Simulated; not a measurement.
Input, command and steps of a relaxation.

```yaml
crystal:
  lattice:
    - [3.8935175927, 0.0, 0.0]
    - [0.0, 3.8935175927, 0.0]
    - [0.0, 0.0, 4.0206528611]
  atoms:
    - { symbol: Sc, position: [0.0, 0.0, 0.0] }
    - { symbol: F, position: [0.5, 0.0, 0.0] }
    - { symbol: F, position: [0.0, 0.5, 0.0] }
    - { symbol: F, position: [0.0, 0.0, 0.5] }
basis:
  ecutwfc: 420
kpoints:
  mp_grid: { grid: [6, 6, 6] }
hamiltonian:
  xc: lda
scf:
  occupations: { method: gaussian, width: 0.02 }
output:
  forces: true
  stress: true
  eigenvalues: true
relax:
  adjacent_minimum: "off"
  f_tol: 0.008
  max_steps: 40
  cell: { stress_tol: 0.015, fix: [a, b, gamma] }
```

```bash
dft run input.yaml --threads 1 --pin off --max-ram 2560MiB --backend cpu --events-out ev --progress --plain --runs-dir out
```

Theory: DFT LDA, scalar-relativistic, plane waves, PAW.

Of 7 frames 6 are shown, positions in Å and forces in eV/Å; the SCF threshold varies from step to step. Steps run on the plane waves of an earlier cell, with a Pulay correction in the pressure. The basis is chosen afresh for the last frame, the zero of the energies, and at times for earlier ones too; energy and pressure can step there, also at an unchanged geometry. Where two frames share a geometry here, they differ by under 2 meV/atom and 0.3 GPa.

```xyz
4
Lattice="3.8935 0.0000 0.0000 0.0000 3.8935 0.0000 0.0000 0.0000 4.0207" Properties=species:S:1:pos:R:3:forces:R:3 pbc="T T T" step=1 free_energy_over_end_meV_per_atom=1.07 pressure_GPa=3.47
Sc    0.0000    0.0000    0.0000    0.0000    0.0000    0.0000
F     1.9468    0.0000    0.0000    0.0000    0.0000    0.0000
F     0.0000    1.9468    0.0000    0.0000    0.0000    0.0000
F     0.0000    0.0000    2.0103    0.0000    0.0000    0.0000
4
Lattice="3.8935 0.0000 0.0000 0.0000 3.8935 0.0000 0.0000 0.0000 3.9990" Properties=species:S:1:pos:R:3:forces:R:3 pbc="T T T" step=2 free_energy_over_end_meV_per_atom=-0.23 pressure_GPa=4.11
Sc    0.0000    0.0000    0.0000    0.0000    0.0000    0.0000
F     1.9468    0.0000    0.0000    0.0000    0.0000    0.0000
F     0.0000    1.9468    0.0000    0.0000    0.0000    0.0000
F     0.0000    0.0000    1.9995    0.0000    0.0000    0.0000
4
Lattice="3.8935 0.0000 0.0000 0.0000 3.8935 0.0000 0.0000 0.0000 3.9857" Properties=species:S:1:pos:R:3:forces:R:3 pbc="T T T" step=3 free_energy_over_end_meV_per_atom=-0.62 pressure_GPa=4.51
Sc    0.0000    0.0000    0.0000    0.0000    0.0000    0.0000
F     1.9468    0.0000    0.0000    0.0000    0.0000    0.0000
F     0.0000    1.9468    0.0000    0.0000    0.0000    0.0000
F     0.0000    0.0000    1.9929    0.0000    0.0000    0.0000
4
Lattice="3.8935 0.0000 0.0000 0.0000 3.8935 0.0000 0.0000 0.0000 3.9862" Properties=species:S:1:pos:R:3:forces:R:3 pbc="T T T" step=4 free_energy_over_end_meV_per_atom=-0.61 pressure_GPa=4.50
Sc    0.0000    0.0000    0.0000    0.0000    0.0000    0.0000
F     1.9468    0.0000    0.0000    0.0000    0.0000    0.0000
F     0.0000    1.9468    0.0000    0.0000    0.0000    0.0000
F     0.0000    0.0000    1.9931    0.0000    0.0000    0.0000
4
Lattice="3.8935 0.0000 0.0000 0.0000 3.8935 0.0000 0.0000 0.0000 3.9862" Properties=species:S:1:pos:R:3:forces:R:3 pbc="T T T" step=5 free_energy_over_end_meV_per_atom=0.02 pressure_GPa=4.42
Sc    0.0000    0.0000    0.0000    0.0000    0.0000    0.0000
F     1.9468    0.0000    0.0000    0.0000    0.0000    0.0000
F     0.0000    1.9468    0.0000    0.0000    0.0000    0.0000
F     0.0000    0.0000    1.9931    0.0000    0.0000    0.0000
4
Lattice="3.8935 0.0000 0.0000 0.0000 3.8935 0.0000 0.0000 0.0000 3.9844" Properties=species:S:1:pos:R:3:forces:R:3 pbc="T T T" step=7 free_energy_over_end_meV_per_atom=0.00 pressure_GPa=4.47
Sc    0.0000    0.0000    0.0000    0.0000    0.0000    0.0000
F     1.9468    0.0000    0.0000    0.0000    0.0000    0.0000
F     0.0000    1.9468    0.0000    0.0000    0.0000    0.0000
F     0.0000    0.0000    1.9922    0.0000    0.0000    0.0000
```

The run took 24 s on 1 thread of Intel(R) Xeon(R) Processor @ 2.70GHz, on a shared host, peak memory 0.37 GiB.